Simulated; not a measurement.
# TaSe2 (P-3m1): a series of runs

Aim: see how the results for TaSe2 move with the level of theory and the settings. Levels: B88-PBE, PBE-PBEsol, LDA. Tasks: projected density of states, optical spectrum, density of states.

All numbers are computed with an electronic-structure code; they aren't measurements. Logs are shortened: lines on timing, memory, paths and dates and some standing lists are left out, and cuts for length are marked.

## Step 1: The structure

Symmetry: P-3m1, No. 164, trigonal system. Conventional cell: a = 3.510 Å, b = 3.510 Å, c = 6.600 Å, α = 90.00°, β = 90.00°, γ = 120.00°. Ta (site symmetry -3m) has 6 Se at 2.60 Å as nearest neighbours. Se (site symmetry 3m) has 3 Ta at 2.60 Å as nearest neighbours.

The cell is a database's computed one.

## Step 2: Projected density of states, B88-PBE, spin-orbit coupling, no magnetisation (atoms moved at random, drawn with an rms of 0.02 Å)

input.yaml reads:

```yaml
crystal:
  lattice:
    - [3.5098476785, 0.0, 0.0]
    - [-1.7549238393, 3.039617253, 0.0]
    - [0.0, 0.0, 6.59959885]
  atoms:
    - { symbol: Ta, position_ang: [-0.0072531002, -0.004860348, 0.0191784343] }
    - { symbol: Se, position_ang: [-0.0100364095, 2.0117494016, 1.6135359228] }
    - { symbol: Se, position_ang: [1.793133796, 1.0106879347, 4.9684155998] }
kpoints:
  mp_grid: { grid: [7, 7, 3] }
  band_path:
    path:
      - [0.0, 0.0, 0.0]
      - [0.5, 0.0, 0.0]
      - [0.3333333333, 0.3333333333, 0.0]
      - [0.0, 0.0, 0.0]
      - [0.0, 0.0, 0.5]
      - [0.5, 0.0, 0.5]
      - [0.3333333333, 0.3333333333, 0.5]
      - [0.0, 0.0, 0.5]
    npoints: 8
scf:
  occupations: { method: fermi_dirac, width: 0.01 }
hamiltonian:
  xc: { exchange: b88, correlation: pbe }
  pseudopotentials: { kind: all_electron, lapw: { basis_error: 0.001 } }
magnetization:
  noncollinear: true
  spin_orbit: true
output:
  forces: true
  stress: true
  eigenvalues: true
  fatbands: true
  dos: { projected: true, de: 0.1, e_range: [-20, 10] }
  populations: true
```

Potentials or basis: all-electron LAPW, relativistic spinors.

The run is started by

```bash
$ dft run input.yaml --threads 2 --pin off --max-ram 5120MiB --backend cpu --events-out ev --progress --plain --runs-dir out
```

The program printed:

```text
Warning: RAYON_NUM_THREADS=2 ignored (pool sized by the plan → 2); use --threads N
Ta: projections on atomic orbitals take those of the free atom 1s2 2s2 2p6 3s2 3p6 3d10 4s2 4p6 4d10 4f14 5s2 5p6 5d3 6s2, of charge +0.00 (hamiltonian.pseudopotentials.projection_atoms)
Se: projections on atomic orbitals take those of the free atom 1s2 2s2 2p6 3s2 3p6 3d10 4s2 4p4, of charge +0.00 (hamiltonian.pseudopotentials.projection_atoms)
LAPW: plane waves up to 8.924 Å⁻¹, error target 1.0e-3 eV per atom; Dirac's equation on spinors; Se in spheres of 1.218 Å, 24 of its electrons in bands; Ta in spheres of 1.353 Å, 43 of its electrons in bands (how accurate: hamiltonian.pseudopotentials.lapw.basis_error, Limitations)
Engine: dft, x86_64-unknown-linux-gnu
Pseudopotentials: kind: all_electron
Pseudopotential: Ta, LAPW, valence charge 43, lapw/all_electron/dirac/gaussian/Ta, Dirac's equation, gaussian nucleus
Pseudopotential: Se, LAPW, valence charge 24, lapw/all_electron/dirac/gaussian/Se, Dirac's equation, gaussian nucleus
Functional definition: unnamed
  exchange = b88_x
  correlation = pbe_c
non-collinear run that drives no moment, with spin-orbit: no starting moment large enough to seed its density (crystal.atoms[].spin), no starting occupations that ask for one, no magnetisation constraint and no magnetic field, so the semilocal B_xc is pinned to zero
Crystal: 3 atoms, lattice volume = 70.408 Å³
Basis set: ecut = 303.42964158413747 eV, 835 PW (Γ), exchange–correlation at level 2
Bands: 110, of which v1, the nominal top of the filled ones, is band 91 counted from 1 (90 counted from 0)
Symmetry: 1 space group operations + 1 with time reversal
Magnetic group: BNS 1.2 (UNI 2), of the structure as read, at distance tolerance 4.1e-5 Å
k-points: 74 of 147 (time reversal used)
Non-local potential: Ta, projectors of the file, none
Non-local potential: Se, projectors of the file, none
Initial density: superposition of atomic densities (chi_scale 0.1, normalization cell, long waves kept (reshape's long-wave potential 0.39 eV rms))
Initial wavefunctions: plane waves of lowest kinetic energy (no species holds an atomic orbital)
Functional: x = b88, c = pbe(β = 0.06672455060314922)
iter 1 solved again at ethr=9.10e-4 eV; its pass at ethr=1.00e-1 eV (dr2=8.28e-1 eV) is discarded
SCF iter   1: F=—  HF=-557472.002823 eV  |F-HF|=—  |Δ(HF+E_count)|=         —  Δρ=3.00e-2  dr2=8.29e-1  dr2_m=0.00e0 (ungated)  ethr=9.10e-4  |M|=0.00e0 ∫|m|=0.00e0 μB  β_m=0.30  ⟨swp⟩=2.0  Hψ=49847  notcnv=0
preconditioner: auto → none  [metal: Δε(μ)=0.001 eV  Ē_g=17.390 eV  σ=0.010 eV  W_gap=0.03  n_scr=34 (ndim 8)  ℏωp=24.6 eV  f_vac=0.202  D(μ)=3.52/eV (n_scr^D=36)  sad-step TF]
SCF iter   2: F=—  HF=-557471.825658 eV  |F-HF|=—  |Δ(HF+E_count)|=   1.77e-1  Δρ=2.11e-2  dr2=4.68e-1  dr2_m=0.00e0 (ungated)  ethr=9.10e-4  |M|=0.00e0 ∫|m|=0.00e0 μB  β_m=0.42  ⟨swp⟩=2.0  Hψ=25177  notcnv=0
SCF iter   3: F=—  HF=-557471.748105 eV  |F-HF|=—  |Δ(HF+E_count)|=   7.76e-2  Δρ=1.22e-2  dr2=2.91e-1  dr2_m=0.00e0 (ungated)  ethr=5.14e-4  |M|=0.00e0 ∫|m|=0.00e0 μB  β_m=0.39  ⟨swp⟩=3.0  Hψ=25704  notcnv=0
SCF iter   4: F=—  HF=-557471.709522 eV  |F-HF|=—  |Δ(HF+E_count)|=   3.86e-2  Δρ=4.12e-3  dr2=3.26e-2  dr2_m=0.00e0 (ungated)  ethr=3.20e-4  |M|=0.00e0 ∫|m|=0.00e0 μB  β_m=0.43  ⟨swp⟩=3.0  Hψ=24874  notcnv=0
iter 5 solved again at ethr=3.02e-6 eV; its pass at ethr=3.59e-5 eV (dr2=2.74e-3 eV) is discarded
SCF iter   5: F=—  HF=-557471.708248 eV  |F-HF|=—  |Δ(HF+E_count)|=         —  Δρ=1.86e-3  dr2=2.75e-3  dr2_m=0.00e0 (ungated)  ethr=3.02e-6  |M|=0.00e0 ∫|m|=0.00e0 μB  β_m=0.43  ⟨swp⟩=2.0  Hψ=41957  notcnv=0
the basis was enlarged: its passes take 1.2 MiB over the memory plan, 2 of 2 planned eigensolver slots
SCF iter   6: F=—  HF=-557471.708254 eV  |F-HF|=—  |Δ(HF+E_count)|=   5.65e-6  Δρ=6.20e-4  dr2=4.66e-4  dr2_m=0.00e0 (ungated)  ethr=3.02e-6  |M|=0.00e0 ∫|m|=0.00e0 μB  β_m=0.47  ⟨swp⟩=2.0  Hψ=25273  notcnv=0
SCF iter   7: F=—  HF=-557471.708305 eV  |F-HF|=—  |Δ(HF+E_count)|=   5.07e-5  Δρ=2.29e-4  dr2=1.58e-4  dr2_m=0.00e0 (ungated)  ethr=5.12e-7  |M|=0.00e0 ∫|m|=0.00e0 μB  β_m=0.40  ⟨swp⟩=2.0  Hψ=24283  notcnv=0
SCF iter   8: F=—  HF=-557471.708284 eV  |F-HF|=—  |Δ(HF+E_count)|=   2.12e-5  Δρ=9.09e-5  dr2=1.41e-5  dr2_m=0.00e0 (ungated)  ethr=1.74e-7  |M|=0.00e0 ∫|m|=0.00e0 μB  β_m=0.48  ⟨swp⟩=2.0  Hψ=23916  notcnv=0
SCF iter   9: F=—  HF=-557471.708282 eV  |F-HF|=—  |Δ(HF+E_count)|=   1.60e-6  Δρ=2.78e-5  dr2=7.40e-7  dr2_m=0.00e0 (ungated)  ethr=1.55e-8  |M|=0.00e0 ∫|m|=0.00e0 μB  β_m=0.64  ⟨swp⟩=2.0  Hψ=23918  notcnv=0
SCF iter  10: F=-557471.708283 eV  HF=-557471.708283 eV  |F-HF|=3.19e-8  |Δ(HF+E_count)|=   5.78e-7  Δρ=5.55e-6  dr2=1.92e-8  dr2_m=0.00e0 (ungated)  ethr=8.14e-10  |M|=0.00e0 ∫|m|=0.00e0 μB  ⟨swp⟩=3.0  Hψ=24822  notcnv=0
SCF 1 converged in 10 iterations: F = -557471.708283 eV  dr2 = 1.92e-8
NSCF: frozen V_eff on 57 k-points
SCF converged after 10 iterations
Magnetization: |M| = 0.0000 μB,  M = (+0.0000, +0.0000, +0.0000) μB
Absolute magnetization: 0.0000 μB (∫|m|)
  site 0: m = (+0.0000, +0.0000, +0.0000) μB, |m| = 0.0000 μB  (R = 1.35 Å)
  site 1: m = (+0.0000, +0.0000, +0.0000) μB, |m| = 0.0000 μB  (R = 1.22 Å)
  site 2: m = (+0.0000, +0.0000, +0.0000) μB, |m| = 0.0000 μB  (R = 1.22 Å)
Free energy (F): -557471.708283 eV
Harris-Foulkes:  -557471.708283 eV  (|F-HF|=3.19e-8)
Internal energy: -557471.707055 eV  (E = F + TS)
E sigma→0 (E₀):  -557471.707669 eV
Entropy (-TS):   -0.001228 eV (-0.409 meV/atom)
Fermi energy:    12.721910 eV
--- Per-component energies (eV) ---
  E_band       = -7716.088367
  E_kinetic    = 612557.508009
  E_xc         = -13495.250015
  E_electrostatic = -1156533.965049  (all electrons and nuclei)
  E_smearing   = -0.001228  (= −TS)
  E_closure    = 0.000000  (closes the sum)
  E_atoms      = -557452.923966  (free atoms, spherical and without spin; not in F)
  Σ components = -557471.708283   (vs F -557471.708283, Δ=0.00e0)
  Basis errors (estimates in eV, not in F): energy 4.5e-4 per atom: plane waves 3.9e-4 (2.2e-4 summed), levels above the bands 0.0e0, relativity 1.4e-7, radial functions 6.0e-5, core shells 7.7e-8; eigenvalues (radial functions only) 1.3e-6; not estimated: angular momenta, meshes, grids; target (lapw.basis_error) 1.0e-3; muffin-tin radii Se 1.218 Å, Ta 1.353 Å
--- Forces (eV/Å), atoms counted from 1 ---
  atom   1  Ta     0.01490388    -0.02399609    -0.56430797
  atom   2  Se     0.15474839     0.05235649     0.66452612
  atom   3  Se    -0.16963060    -0.02836572    -0.10022657
  max |Σ_I F_I| component: 2.17e-5 eV/Å
--- Stress (GPa, compression-positive) ---
        0.708655      -0.519062       1.177616
       -0.519062       1.025864       0.290433
        1.177616       0.290433       2.920473
  P = ⅓ Tr σ = 1.5517 GPa (15.517 kbar)
--- Band table (eV; the first three rows and the last of 74) ---
  k-point 0: bands = ["-428.8193", "-428.8193", "-365.8443", "-365.8443", "-365.8220", "-365.8220", "-211.8211", "-211.8211", "-211.7966", "-211.7966", "-200.2580", "-200.2580", "-200.2307", "-200.2307", "-200.2264", "-200.2264", "-195.4301", "-195.4301", "-195.3702", "-195.3702", "-138.9425", "-138.9425", "-138.8824", "-138.8824", "-133.0704", "-133.0704", "-133.0622", "-133.0622", "-133.0114", "-133.0114", "-133.0007", "-133.0007", "-56.0117", "-56.0117", "-35.7279", "-35.7279", "-35.7205", "-35.7205", "-35.6665", "-35.6665", "-35.6571", "-35.6571", "-34.8360", "-34.8360", "-34.8310", "-34.8310", "-34.8240", "-34.8240", "-34.7748", "-34.7748", "-34.7674", "-34.7674", "-34.7611", "-34.7611", "-28.9006", "-28.9006", "-20.1716", "-20.1716", "-20.1634", "-20.1634", "-8.9521", "-8.9521", "-8.9165", "-8.9165", "-8.9062", "-8.9062", "-6.9776", "-6.9776", "-6.9458", "-6.9458", "-6.9275", "-6.9275", "-6.9254", "-6.9254", "-2.0169", "-2.0169", "-0.6464", "-0.6464", "6.3297", "6.3297", "9.3699", "9.3699", "9.4103", "9.4103", "11.2456", "11.2456", "12.3504", "12.3504", "12.5048", "12.5048", "12.6995", "12.6995", "12.8396", "12.8396", "12.9960", "12.9960", "16.4573", "16.4573", "16.6475", "16.6475", "16.9637", "16.9637", "17.8180", "17.8180", "21.5722", "21.5722", "21.9234", "21.9234", "23.0408", "23.0408"]
  k-point 1: bands = ["-428.8193", "-428.8193", "-365.8443", "-365.8443", "-365.8220", "-365.8220", "-211.8211", "-211.8211", "-211.7966", "-211.7966", "-200.2580", "-200.2580", "-200.2307", "-200.2307", "-200.2264", "-200.2264", "-195.4301", "-195.4301", "-195.3702", "-195.3702", "-138.9425", "-138.9425", "-138.8824", "-138.8824", "-133.0704", "-133.0704", "-133.0622", "-133.0622", "-133.0114", "-133.0114", "-133.0007", "-133.0007", "-56.0117", "-56.0117", "-35.7279", "-35.7279", "-35.7205", "-35.7205", "-35.6665", "-35.6665", "-35.6571", "-35.6571", "-34.8360", "-34.8360", "-34.8310", "-34.8310", "-34.8240", "-34.8240", "-34.7748", "-34.7748", "-34.7674", "-34.7674", "-34.7611", "-34.7611", "-28.9006", "-28.9006", "-20.1717", "-20.1717", "-20.1635", "-20.1635", "-8.9521", "-8.9521", "-8.9165", "-8.9165", "-8.9062", "-8.9062", "-6.9776", "-6.9776", "-6.9458", "-6.9458", "-6.9275", "-6.9275", "-6.9254", "-6.9254", "-1.9070", "-1.9068", "-0.8298", "-0.8295", "6.8905", "6.8907", "9.3806", "9.3814", "9.4232", "9.4237", "9.9073", "9.9118", "12.2391", "12.2488", "12.5846", "12.5855", "12.7666", "12.7682", "12.8401", "12.8423", "13.3773", "13.3844", "16.6320", "16.6340", "16.8118", "16.8130", "17.8684", "17.8789", "18.1876", "18.1981", "21.4110", "21.4313", "21.6282", "21.6487", "22.0248", "22.0260"]
  k-point 2: bands = ["-428.8193", "-428.8193", "-365.8443", "-365.8443", "-365.8220", "-365.8220", "-211.8211", "-211.8211", "-211.7966", "-211.7966", "-200.2580", "-200.2580", "-200.2307", "-200.2307", "-200.2264", "-200.2264", "-195.4301", "-195.4301", "-195.3702", "-195.3702", "-138.9425", "-138.9425", "-138.8824", "-138.8824", "-133.0704", "-133.0704", "-133.0622", "-133.0622", "-133.0114", "-133.0114", "-133.0007", "-133.0007", "-56.0105", "-56.0105", "-35.7278", "-35.7278", "-35.7206", "-35.7204", "-35.6665", "-35.6664", "-35.6571", "-35.6570", "-34.8359", "-34.8357", "-34.8311", "-34.8310", "-34.8240", "-34.8238", "-34.7748", "-34.7745", "-34.7674", "-34.7673", "-34.7611", "-34.7609", "-28.9068", "-28.9061", "-20.1976", "-20.1962", "-20.1682", "-20.1673", "-8.9522", "-8.9521", "-8.9166", "-8.9165", "-8.9062", "-8.9062", "-6.9774", "-6.9773", "-6.9460", "-6.9457", "-6.9281", "-6.9280", "-6.9250", "-6.9250", "-1.7662", "-1.7584", "-0.5965", "-0.5945", "6.6696", "6.6725", "8.8075", "8.8108", "9.5024", "9.5079", "10.4879", "10.5090", "11.3656", "11.3949", "11.6632", "11.6787", "12.5339", "12.5654", "13.4162", "13.4725", "13.7771", "13.8287", "16.0165", "16.0373", "16.5091", "16.5206", "18.2103", "18.2125", "19.1849", "19.1938", "21.1638", "21.1825", "22.1542", "22.1812", "22.6816", "22.7125"]
  k-point 73: bands = ["-428.8193", "-428.8193", "-365.8443", "-365.8443", "-365.8220", "-365.8220", "-211.8211", "-211.8211", "-211.7966", "-211.7966", "-200.2580", "-200.2580", "-200.2307", "-200.2307", "-200.2264", "-200.2264", "-195.4301", "-195.4301", "-195.3702", "-195.3702", "-138.9425", "-138.9425", "-138.8824", "-138.8824", "-133.0704", "-133.0704", "-133.0622", "-133.0622", "-133.0114", "-133.0114", "-133.0007", "-133.0007", "-56.0062", "-56.0062", "-35.7273", "-35.7272", "-35.7204", "-35.7203", "-35.6660", "-35.6659", "-35.6570", "-35.6569", "-34.8352", "-34.8349", "-34.8315", "-34.8310", "-34.8237", "-34.8235", "-34.7744", "-34.7740", "-34.7673", "-34.7670", "-34.7609", "-34.7607", "-28.9282", "-28.9273", "-20.2993", "-20.2972", "-20.1721", "-20.1708", "-8.9521", "-8.9520", "-8.9167", "-8.9166", "-8.9060", "-8.9060", "-6.9768", "-6.9767", "-6.9460", "-6.9456", "-6.9298", "-6.9297", "-6.9235", "-6.9235", "-0.7056", "-0.6779", "-0.3402", "-0.3216", "7.1344", "7.1438", "7.7159", "7.7250", "8.8817", "8.8975", "9.1288", "9.1656", "9.8127", "9.8300", "10.5214", "10.5244", "12.6529", "12.6618", "14.0692", "14.1081", "15.0628", "15.0928", "15.8965", "15.9449", "16.9828", "17.0057", "18.2069", "18.2182", "19.4274", "19.4505", "20.8046", "20.8283", "21.4284", "21.4596", "23.0403", "23.0549"]
--- Löwdin populations: 3 sites ---
  site symbol       q [e]
     0     Ta     72.4284
     1     Se     34.1575
     2     Se     34.1720
  spilling = 0.001717 (of n_electrons = 141.000000)
```

Run time: 7.2 min. Hardware: 2 threads of Intel Xeon Platinum 8488C (Sapphire Rapids), shared host; peak memory 1.6 GiB.

Results:

```
Free energy             : -557471.7083 eV
Pressure                : 1.6 GPa
Largest force           : 0.684 eV/Å
Band gap along the path : none (metal or under the smearing width)
Loewdin charges         : Ta +0.57; Se -0.16, -0.17 e
```

Forces in eV/Å, atoms in the order of the input:
```
Ta   0.015 -0.024 -0.564
Se   0.155  0.052  0.665
Se  -0.170 -0.028 -0.100
```

Stress tensor (GPa, compression positive):
```
 0.71 -0.52  1.18
-0.52  1.03  0.29
 1.18  0.29  2.92
```

Levels at the corners of the path, in eV from the Fermi level:
| point | band 86 | band 87 | band 88 | band 89 | band 90 | band 91 | band 92 | band 93 | band 94 | band 95 |
| --- | --- | --- | --- | --- | --- | --- | --- | --- | --- | --- |
| Γ | -1.48 | -0.37 | -0.37 | -0.22 | -0.22 | -0.02 | -0.02 | 0.12 | 0.12 | 0.27 |
| M | -3.44 | -3.08 | -3.08 | -1.72 | -1.72 | -0.88 | -0.88 | 1.97 | 1.97 | 2.58 |
| K | -3.49 | -3.46 | -3.42 | -3.16 | -3.15 | 1.12 | 1.13 | 1.54 | 1.59 | 1.89 |
| Γ | -1.48 | -0.37 | -0.37 | -0.22 | -0.22 | -0.02 | -0.02 | 0.12 | 0.12 | 0.27 |
| A | -3.22 | -0.50 | -0.50 | -0.15 | -0.15 | 0.05 | 0.05 | 0.12 | 0.12 | 0.75 |
| L | -3.52 | -2.30 | -2.30 | -1.50 | -1.50 | -1.15 | -1.15 | 1.97 | 1.97 | 2.58 |
| H | -3.52 | -3.31 | -3.31 | -3.29 | -3.28 | 1.06 | 1.09 | 1.10 | 1.12 | 1.43 |
| A | -3.22 | -0.50 | -0.50 | -0.15 | -0.15 | 0.05 | 0.05 | 0.12 | 0.12 | 0.75 |

States per cell in windows of 1 eV (zero at the Fermi level; states under -8 eV left out):
```tsv
from (eV)	total
-8.0	0.00
-7.0	0.37
-6.0	1.78
-5.0	2.68
-4.0	3.54
-3.0	2.49
-2.0	1.05
-1.0	1.38
0.0	1.20
1.0	2.24
2.0	1.27
3.0	2.59
4.0	1.47
5.0	1.78
6.0	1.85
7.0	1.54
```

Caveat: the k mesh is thin for a metal, which can move the energy by tens of meV per atom.

(Continued in part 2 of 2.)
